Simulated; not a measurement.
The system is MnGaGe.

```xyz
6
Lattice="3.9460 0.0000 0.0000 0.0000 3.9460 0.0000 0.0000 0.0000 5.9109" Properties=species:S:1:pos:R:3 pbc="T T T"
Ge    1.9730    0.0000    4.2502
Ge    0.0000    1.9730    1.6606
Ga    1.9730    0.0000    1.7510
Ga    0.0000    1.9730    4.1599
Mn    1.9730    1.9730    0.0000
Mn    0.0000    0.0000    0.0000
```

The cell is a database's computed one.

- Program: an electronic-structure code
- Task: relaxation of cell and atoms
- Functional: PBEsol
- Dispersion: D3(BJ)
- Potentials or basis: built-in PAW
- Cutoff: 420 eV (not typed: the program's choice for these potentials)
- k mesh: 7 × 7 × 5
- Occupations: fermi-dirac, width 0.05 eV
- Spin: collinear spin, ferromagnetic start
- Starting moments: [0.0, 0.0, 0.0, 0.0, 4.0, 4.0] μB

At the start: volume 15.34 Å³/atom.

Task: How do energy, volume and symmetry change on relaxing?

Result: It ends after 6 steps and the volume is 13.99 Å³/atom (-8.8 %); space group P4/nmm (No. 129, to 0.05 Å); moment 3.35 μB per cell.

Step by step:
| step | energy change (eV) | largest force (eV/Å) | volume (Å³) |
| --- | --- | --- | --- |
| 1 | 0.0000 | 0.3090 | 92.04 |
| 2 | -0.2643 | 0.3895 | 84.69 |
| 3 | -0.2949 | 0.1453 | 83.29 |
| 4 | -0.2990 | 0.0062 | 84.05 |
| 5 | -0.2991 | 0.0014 | 83.95 |
| 6 | -0.2967 | 0.0013 | 83.95 |

Final structure:
```cif
data_structure
_symmetry_space_group_name_H-M 'P 1'
_symmetry_Int_Tables_number 1
_cell_length_a 3.8377
_cell_length_b 3.8377
_cell_length_c 5.6997
_cell_angle_alpha 90.000
_cell_angle_beta 90.000
_cell_angle_gamma 90.000
_cell_volume 83.95
loop_
_atom_site_label
_atom_site_type_symbol
_atom_site_fract_x
_atom_site_fract_y
_atom_site_fract_z
_atom_site_occupancy
Ge1 Ge 0.50000 0.00000 0.72308 1
Ge2 Ge 0.00000 0.50000 0.27692 1
Ga1 Ga 0.50000 0.00000 0.29347 1
Ga2 Ga 0.00000 0.50000 0.70653 1
Mn1 Mn 0.50000 0.50000 0.00000 1
Mn2 Mn 0.00000 0.00000 0.00000 1
```

Caveat: the plane-wave basis is chosen anew once the cell has moved, so the energies of steps on either side of that aren't comparable; pairwise dispersion overbinds metals, which lowers pressure and volume; the PAW data sets come from PBE, with cores solved anew for the run's functional, which leaves a small shift of forces and pressure.

Cost: the PBEsol+D3(BJ) cell relaxation behind this (6 atoms in its input) took 61 s of wall time on 2 threads of Intel Xeon Platinum 8488C (Sapphire Rapids), with a peak memory of 0.65 GiB. The command was `dft run input.yaml --threads 2 --pin off --max-ram 5632MiB --backend cpu --events-out ev --progress --plain --runs-dir out`. The host was shared, so the time is rough. The program was a development build.
